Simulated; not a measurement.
A run of the program is set up as follows.

Contents of input.yaml:

```yaml
crystal:
  lattice:
    - [2.83, 0.0, 0.0]
    - [0.0, 2.83, 0.0]
    - [0.0, 0.0, 3.66]
  atoms:
    - { symbol: Pt, position: [0.5, 0.5, 0.5] }
    - { symbol: Mn, position: [0.0, 0.0, 0.0], spin: 4.0 }
hamiltonian:
  xc: r2scan
  pseudopotentials: { kind: paw }
magnetization:
  spin_polarized: true
kpoints:
  mp_grid: { grid: [9, 9, 7] }
  band_path:
    path:
      - [[0.0, 0.0, 0.0], [0.0, 0.5, 0.0], [0.5, 0.5, 0.0], [0.0, 0.0, 0.0], [0.0, 0.0, 0.5], [0.0, 0.5, 0.5], [0.5, 0.5, 0.5], [0.0, 0.0, 0.5]]
      - [[0.0, 0.5, 0.0], [0.0, 0.5, 0.5]]
      - [[0.5, 0.5, 0.0], [0.5, 0.5, 0.5]]
    npoints: 14
scf:
  occupations: { method: fermi_dirac, width: 0.05 }
  n_extra_bands: 6
output:
  forces: true
  stress: true
  eigenvalues: true
  fatbands: false
  write_density: true
  write_potential: true
  elf: true
  volumetric_format: npy
```

Potentials or basis: built-in PAW.

Launch:

```console
$ dft run input.yaml --threads 2 --pin off --max-ram 5632MiB --backend cpu --events-out ev --progress --plain --runs-dir out
```

Question: What does it give for the band gap on the k mesh?

Answer: None (metal or under the smearing width).

Question: Estimate the net moment.

Answer: 4.41 μB per cell.

Question: What does it give for the absolute moment?

Answer: 4.61 μB per cell.

Levels at the corners of the path, in eV from the Fermi level:
Spin up:
| point | band 17 | band 18 | band 19 | band 20 | band 21 | band 22 |
| --- | --- | --- | --- | --- | --- | --- |
| Γ | -0.62 | -0.43 | -0.43 | 3.10 | 10.64 | 10.93 |
| X | -2.29 | -1.82 | -0.17 | 1.45 | 11.14 | 11.28 |
| M | -0.36 | 0.08 | 1.17 | 1.17 | 6.81 | 9.78 |
| Γ | -0.62 | -0.43 | -0.43 | 3.10 | 10.64 | 10.93 |
| Z | -2.38 | -2.38 | -2.05 | -1.08 | 15.31 | 15.96 |
| R | -0.71 | -0.62 | -0.51 | -0.32 | 4.41 | 6.92 |
| A | -1.63 | 0.09 | 6.96 | 6.96 | 7.45 | 7.81 |
| Z | -2.38 | -2.38 | -2.05 | -1.08 | 15.31 | 15.96 |
| X | -2.29 | -1.82 | -0.17 | 1.45 | 11.14 | 11.28 |
| R | -0.71 | -0.62 | -0.51 | -0.32 | 4.41 | 6.92 |
| M | -0.36 | 0.08 | 1.17 | 1.17 | 6.81 | 9.78 |
| A | -1.63 | 0.09 | 6.96 | 6.96 | 7.45 | 7.81 |
Spin down:
| point | band 11 | band 12 | band 13 | band 14 | band 15 | band 16 | band 17 | band 18 |
| --- | --- | --- | --- | --- | --- | --- | --- | --- |
| Γ | -5.37 | -2.26 | -2.26 | -1.01 | 1.39 | 2.56 | 3.38 | 3.51 |
| X | -4.22 | -3.12 | -2.55 | -1.55 | 0.39 | 0.97 | 2.09 | 2.12 |
| M | -4.68 | -4.68 | 0.84 | 1.46 | 1.46 | 2.04 | 3.64 | 3.64 |
| Γ | -5.37 | -2.26 | -2.26 | -1.01 | 1.39 | 2.56 | 3.38 | 3.51 |
| Z | -4.88 | -2.16 | -2.11 | -2.11 | -0.86 | 0.53 | 2.32 | 2.32 |
| R | -2.92 | -2.36 | -2.24 | -0.52 | -0.30 | 1.43 | 1.75 | 3.32 |
| A | -4.66 | -1.37 | -1.19 | -0.34 | -0.34 | 0.85 | 3.12 | 4.19 |
| Z | -4.88 | -2.16 | -2.11 | -2.11 | -0.86 | 0.53 | 2.32 | 2.32 |
| X | -4.22 | -3.12 | -2.55 | -1.55 | 0.39 | 0.97 | 2.09 | 2.12 |
| R | -2.92 | -2.36 | -2.24 | -0.52 | -0.30 | 1.43 | 1.75 | 3.32 |
| M | -4.68 | -4.68 | 0.84 | 1.46 | 1.46 | 2.04 | 3.64 | 3.64 |
| A | -4.66 | -1.37 | -1.19 | -0.34 | -0.34 | 0.85 | 3.12 | 4.19 |

Caveat: the magnetic or orbital state may not be the lowest; spin-orbit coupling is left out, which moves the levels of the heavy elements.
